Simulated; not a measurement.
# A vibration from a frozen displacement in GeS₂

Level of theory: DFT PBEsol, scalar-relativistic, plane waves, PAW. Settings: plane waves to 420 eV, k-mesh 8×8×4 (Γ-centred), Gaussian smearing 0.05 eV. No spin polarisation. Energies are free energies at this smearing, counted from the undisturbed cell; pressure is positive in compression.

Zero of the scan (relaxed at this level; this form isn't the usual structure):

```
Ge S
1.0
     3.47058    0.00000    0.00000
     0.00000    3.47058    0.00000
     0.00000    0.00000   11.07014
Ge S
2 4
Direct
  0.00000 0.00000 0.50000
  0.50000 0.50000 0.00000
  0.00000 0.50000 0.87170
  0.00000 0.50000 0.37170
  0.50000 0.00000 0.62830
  0.50000 0.00000 0.12830
```

The cell holds layers and no dispersion correction was added, so their binding is poorly described.

Atom 1 (Ge) is moved by x along the Cartesian unit vector (0.577, 0.577, 0.577); the cell and all other atoms stay fixed. The cell's volume is 133.34 Å³; the moved atoms weigh 72.630 u together and the others 200.870 u. Some rows repeat others by symmetry and weren't run.

| x (Å) | ΔE (meV/cell) | total force on the moved atoms along the move (eV/Å) | pressure (GPa) |
| --- | --- | --- | --- |
| -0.4500 | 1532.30 | 7.1209 | 3.8251 |
| -0.4050 | 1230.37 | 6.3059 | 3.0280 |
| -0.3600 | 964.18 | 5.5300 | 2.3365 |
| -0.2700 | 534.03 | 4.0409 | 1.2656 |
| -0.1800 | 234.39 | 2.6316 | 0.5481 |
| -0.0900 | 58.13 | 1.2953 | 0.1332 |
| 0.0000 | 0.00 | 0.0000 | -0.0026 |
| 0.0900 | 58.13 | -1.2953 | 0.1332 |
| 0.1800 | 234.39 | -2.6316 | 0.5481 |
| 0.2700 | 534.03 | -4.0409 | 1.2656 |
| 0.3600 | 964.18 | -5.5300 | 2.3365 |
| 0.4050 | 1230.37 | -6.3059 | 3.0280 |
| 0.4500 | 1532.30 | -7.1209 | 3.8251 |

Question: What frequency belongs to this motion?

Answer: The force constant is k = −dF/dx = 14.392 eV/Å², from the parabola through x = -0.0900, 0 and 0.0900. In every cell the moved atoms swing against the rest, so the mass is μ = m₁m₂/(m₁ + m₂) = 53.343 u, and ν̃ = 521.5 cm⁻¹ × √(|k|/μ) = 271 cm⁻¹. The pattern needn't be a normal mode: ν̃² is then a weighted mean of the squared nonzero frequencies at the zone centre of this cell, taken without macroscopic field, so it lies between the lowest and the highest of them.

Question: How far does the harmonic law reach?

Answer: At x = -0.450 Å, kx²/2 = 1457.20 meV against the computed 1532.30 meV (+5.2 %): the well is still close to harmonic there.

Question: The pressure changes with x². What does that say about the frequency under compression?

Answer: With E = k(V)x²/2, k ∝ V^(−2γ) and x scaling with the cell as V^(1/3), P − P0 = −∂E/∂V = (2γ − 2/3) ΔE/V. At x = 0.1800 Å, V(P − P0) = 133.34 × 0.55065 / 160.2 eV = 458.27 meV and ΔE = 234.39 meV, so γ = 1/3 + V(P − P0)/(2ΔE) = 1.31. This is the Grüneisen parameter of the motion under uniform scaling of the cell: shrinking the cell evenly by 1 % in volume raises the frequency by about 1.31 %.

The gap closes along the scan, which can put kinks into the curve.

Cost: 7 runs of about 5 core-minutes in all, on Arm Neoverse V2 (shared hosts).